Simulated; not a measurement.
Deforming YTe

```
Y Te
1.0
     0.00000    3.04750    3.04750
     3.04750    0.00000    3.04750
     3.04750    3.04750    0.00000
Y Te
1 1
Direct
  0.00000 0.00000 0.00000
  0.50000 0.50000 0.50000
```

Atoms are numbered in the order listed.

The cell is COD entry 9008769, as deposited and not checked against the literature; nothing was relaxed.

Spin polarisation is left out, and whether a magnetic state lies lower isn't shown here.

No spin–orbit coupling, which matters for the heavy atoms here.

Theory: DFT, PBE, all-electron LAPW, scalar-relativistic.

Numerical set-up: a Γ-centred 12×12×12 k mesh, Fermi–Dirac smearing of 0.05 eV, basis error target 0.5 meV/atom, no spin polarisation.

The unchanged cell is at 2.42 GPa.

In a metal, stresses and small energies carry noise from the k mesh.

x, y and z are the Cartesian axes of the cell as listed; fractional coordinates follow a strain, and an engineering shear is twice the off-diagonal strain component.

One change gave: energy change under 1 meV/atom; stress change (xx, yy, zz, yz, xz, xy) 0.00, 0.00, 0.00, -0.09, -0.09, -0.09 GPa, compression positive. Which change was it?
A. equal xy, yz and zx engineering shear strains of +1 %
B. atom 1 (Y) moved by (0.0849, 0.0849, 0.0000) Å
C. z strained by +1.5 % at fixed volume

A. For z strained by +1.5 % at fixed volume: energy change +5 meV/atom; stress change (xx, yy, zz, yz, xz, xy) 1.33, 1.33, -2.38, 0.00, 0.00, 0.00 GPa, compression positive. For atom 1 (Y) moved by (0.0849, 0.0849, 0.0000) Å: energy change +22 meV/atom; stress change (xx, yy, zz, yz, xz, xy) 0.66, 0.66, -0.11, 0.00, 0.00, -0.16 GPa, compression positive; change of the force on Y1 (-0.520, -0.520, 0.000) eV/Å.

What force constant does this one finite step give for Y1 along its displacement (all its periodic images move with it)?

k = −ΔF·u/|u|² = 6.12 eV/Å², so the force pulls the atom back.

Cost: 4 timed runs behind this (inputs of 2 atoms) took 41 s to 3.3 min of wall time each, on one thread of Arm Neoverse V1 (where recorded). Launch command: `dft run input.yaml --threads 1 --pin off --max-ram 2048MiB --backend cpu --events-out ev --progress --plain --runs-dir out`. Some hosts were shared with other jobs. The program was a development build.
